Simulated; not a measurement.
Set up this calculation, as the native input.

```
Task                : relaxation of cell and atoms
Functional          : BLYP
Dispersion          : D4
Potentials or basis : built-in PAW
Cutoff              : 420 eV (not typed: the program's choice for these potentials)
k mesh              : 9 × 9 × 9
Occupations         : fermi-dirac, width 0.05 eV
Spin                : no spin polarisation
```

SrAs2Pd2:

```
CELL_PARAMETERS angstrom
-2.19903 2.19903 5.15455
2.19903 -2.19903 5.15455
2.19903 2.19903 -5.15455
ATOMIC_POSITIONS crystal
Pd 0.25000 0.75000 0.50000
Pd 0.75000 0.25000 0.50000
Sr 0.00000 0.00000 0.00000
As 0.37621 0.37621 0.00000
As 0.62379 0.62379 0.00000
```

The cell is a database's computed one.

One way to write it, as run:

input.yaml

```yaml
crystal:
  lattice:
    - [-2.1990276831, 2.1990276831, 5.1545536851]
    - [2.1990276831, -2.1990276831, 5.1545536851]
    - [2.1990276831, 2.1990276831, -5.1545536851]
  atoms:
    - { symbol: Pd, position: [0.25, 0.75, 0.5] }
    - { symbol: Pd, position: [0.75, 0.25, 0.5] }
    - { symbol: Sr, position: [0.0, 0.0, 0.0] }
    - { symbol: As, position: [0.37620722, 0.37620722, 0.0] }
    - { symbol: As, position: [0.62379278, 0.62379278, 0.0] }
hamiltonian:
  xc: blyp
  pseudopotentials: { kind: paw }
  dispersion: d4
kpoints:
  mp_grid: { grid: [9, 9, 9] }
scf:
  occupations: { method: fermi_dirac, width: 0.05 }
output:
  forces: true
  stress: true
relax:
  f_tol: 0.01
  max_steps: 40
  cell: { stress_tol: 0.05 }
```

Potentials or basis: built-in PAW.

Launch:

```sh
$ dft run input.yaml --threads 2 --pin off --max-ram 5632MiB --backend cpu --events-out ev --progress --plain --runs-dir out
```

It gave:

```
Relaxed volume                         : 20.40 Å³/atom
Relaxed cell                           : a = 6.050 Å, b = 6.050 Å, c = 6.050 Å, α = 136.94°, β = 136.94°, γ = 62.54°
Space group after relaxing (to 0.05 Å) : I4/mmm (No. 139)
Energy gained by relaxing              : 3.2 meV/atom
Ionic steps                            : 5
Pressure after relaxing                : 0.0 GPa
```

Caveat: the plane-wave basis is chosen anew once the cell has moved, so the energies of steps on either side of that aren't comparable; the PAW data sets come from PBE, with cores solved anew for the run's functional, which leaves a small shift of forces and pressure.

Run time: 24 s on 2 threads of AMD EPYC 7R13 Processor (Zen 3) (shared host), peak memory 0.65 GiB.
